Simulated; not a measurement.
TiFe: what changed settings do

All trials start from this input:

```yaml
crystal:
  lattice:
    - [2.976, 0.0, 0.0]
    - [0.0, 2.976, 0.0]
    - [0.0, 0.0, 2.976]
  atoms:
    - { symbol: Ti, position: [0.5, 0.5, 0.5] }
    - { symbol: Fe, position: [0.0, 0.0, 0.0], spin: 4.0 }
basis:
  ecutwfc: 420
kpoints:
  mp_grid: { grid: [6, 6, 6] }
hamiltonian:
  xc: pbe
scf:
  occupations: { method: gaussian, width: 0.1 }
  lower_state_search: "off"
output:
  forces: true
  stress: true
  eigenvalues: true
  populations: true
magnetization:
  spin_polarized: true
```

Command:

```bash
dft run input.yaml --threads 1 --pin off --max-ram 1331MiB --backend cpu --events-out ev --progress --plain --runs-dir out
```

The run converges in 23 SCF iterations on 20 irreducible k-points: pressure -3.43 GPa, no gap, cell moment 0.04 μB. It warns that the starting moments were lost.

These settings were drawn at random to show what each does; none of the numbers is a converged property of the crystal. Each trial's input is given as a difference from the reference's; energies are extrapolated to zero smearing where there is one, and pressure is positive in compression.

Trial 1 (one atom moved):

```diff
 crystal:
   atoms:
-    - { symbol: Ti, position: [0.5, 0.5, 0.5] }
-    - { symbol: Fe, position: [0.0, 0.0, 0.0], spin: 4.0 }
+    - { symbol: Ti, position: [0.5, 0.5, 0.5], spin: 0.1 }
+    - { symbol: Fe, position: [0.0672043011, 0.0, 0.0], spin: 0.1 }
 basis:
-  ecutwfc: 420
+  ecutwfc: 210
 kpoints:
-  mp_grid: { grid: [6, 6, 6] }
+  mp_grid: { grid: [2, 2, 2] }
 hamiltonian:
+  hubbard: { sites: [{ species: Fe, l: d, u: 6.4, j: 0.98 }] }
 scf:
-  occupations: { method: gaussian, width: 0.1 }
+  occupations: { method: fermi_dirac, width: "100 K" }
+  max_iter: 80
+  convergence: { dr2_threshold: "1e-8 eV" }
 magnetization:
+  magnetic_field: 100
```

How does this run end?

The run converges in 24 SCF iterations on 6 irreducible k-points: pressure 9.47 GPa (unreliable at so low a cutoff), largest force 0.918 eV/Å (unreliable too), cell moment 0.75 μB (in the typed magnetic field). It warns that the cutoff lies under the recommended one, 420 eV for these potentials; that the count of filled bands differs between k-points; that the SCF threshold is loose for the stress. Under a U the state reached may not be the lowest.

Trial 2:

```diff
 crystal:
   atoms:
-    - { symbol: Fe, position: [0.0, 0.0, 0.0], spin: 4.0 }
+    - { symbol: Fe, position: [0.0, 0.0, 0.0], spin: 0.12 }
 hamiltonian:
-  xc: pbe
+  xc: pbesol
```

What does the program give?

The run converges in 27 SCF iterations on 20 irreducible k-points: pressure -10.68 GPa, no gap, cell moment 0.05 μB.

Trial 3:

```diff
 crystal:
   atoms:
-    - { symbol: Fe, position: [0.0, 0.0, 0.0], spin: 4.0 }
+    - { symbol: Fe, position: [0.0, 0.0, 0.0], spin: 0.12 }
 basis:
-  ecutwfc: 420
+  ecutwfc: 60
 kpoints:
-  mp_grid: { grid: [6, 6, 6] }
+  mp_grid: { grid: [6, 1, 7] }
+  band_path: { path: [VBM, CBM], npoints: 5 }
 hamiltonian:
+  hubbard: { sites: [{ species: Fe, l: d, u_eff: 3.8 }], projectors: atomic }
 scf:
+  max_iter: 98
```

How does this run end?

The run converges in 14 SCF iterations on 16 irreducible k-points: pressure -5749 GPa (unreliable at so low a cutoff), no gap, cell moment 0.00 μB. It warns that the cutoff lies under the recommended one, 420 eV for these potentials; that the count of filled bands differs between k-points; that the starting moments were lost; that the mesh lowers the symmetry.

Trial 4:

```diff
 crystal:
   atoms:
-    - { symbol: Fe, position: [0.0, 0.0, 0.0], spin: 4.0 }
+    - { symbol: Fe, position: [0.0, 0.0, 0.0], spin: 0.12 }
 scf:
-  occupations: { method: gaussian, width: 0.1 }
+  occupations: { method: methfessel_paxton }
```

How does this run end?

The run converges in 20 SCF iterations on 20 irreducible k-points: energy 0.09 meV per atom above the reference, pressure -3.37 GPa, no gap, cell moment 0.04 μB. It warns that the state wasn't tested for a lower one.

Wall time of the runs with 2 atoms in the input: PBE single point (2 runs), 8.5 to 8.8 s each; PBEsol single point, 11 s; PBE+U single point (2 runs), 5.8 to 21 s each. They ran on one thread (processor not recorded). The times give a sense of scale, and aren't a controlled comparison. The program was a development build.
